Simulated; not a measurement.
Two states of EuGa2

```yaml
crystal:
  lattice:
    - [-2.34614, 3.85239, 3.85543]
    - [2.34614, -3.85239, 3.85543]
    - [2.34614, 3.85239, -3.85543]
  atoms:
    - { symbol: Ga, position: [0.21200, 0.15700, 0.05500] }
    - { symbol: Ga, position: [0.60200, 0.15700, 0.44500] }
    - { symbol: Ga, position: [0.78800, 0.84300, 0.94500] }
    - { symbol: Ga, position: [0.39800, 0.84300, 0.55500] }
    - { symbol: Eu, position: [0.79800, 0.54800, 0.25000] }
    - { symbol: Eu, position: [0.20200, 0.45200, 0.75000] }
```

The numbers come from plane-wave PAW DFT: PBE, 420 eV, 5×5×5 Γ-centred k points, fermi-dirac occupations (width 0.1453 eV). Nothing was relaxed.

State A: Eu5 up, Eu6 down (collinear spin). State B: Eu5 up, Eu6 up (collinear spin).

Question: Which state is lower, and how do they differ?

Answer: State B is lower by 8.0 meV an atom at zero smearing. So small a gap isn't resolved on this mesh where a state is a metal.

```json
{"state": "A", "free energy (meV/atom)": "7.6", "largest moment in a small sphere (μB)": "6.73", "net moment (μB/cell)": "0.00", "gap on mesh (eV)": "metal", "pressure (GPa)": "-1.5", "largest force (eV/Å)": "0.45"}
{"state": "B", "free energy (meV/atom)": "0.0", "largest moment in a small sphere (μB)": "6.76", "net moment (μB/cell)": "14.09", "gap on mesh (eV)": "metal", "pressure (GPa)": "-1.7", "largest force (eV/Å)": "0.46"}
```

Origin: a database entry at a rescaled volume. Caveats: the k mesh is coarse if the cell is a metal; f shells without a U or exact exchange are poorly placed.

Of two timed runs behind this (inputs of 6 atoms), the shorter needed 63 s of wall time and the longer 95 s, on one thread (processor not recorded). The program was a development build.
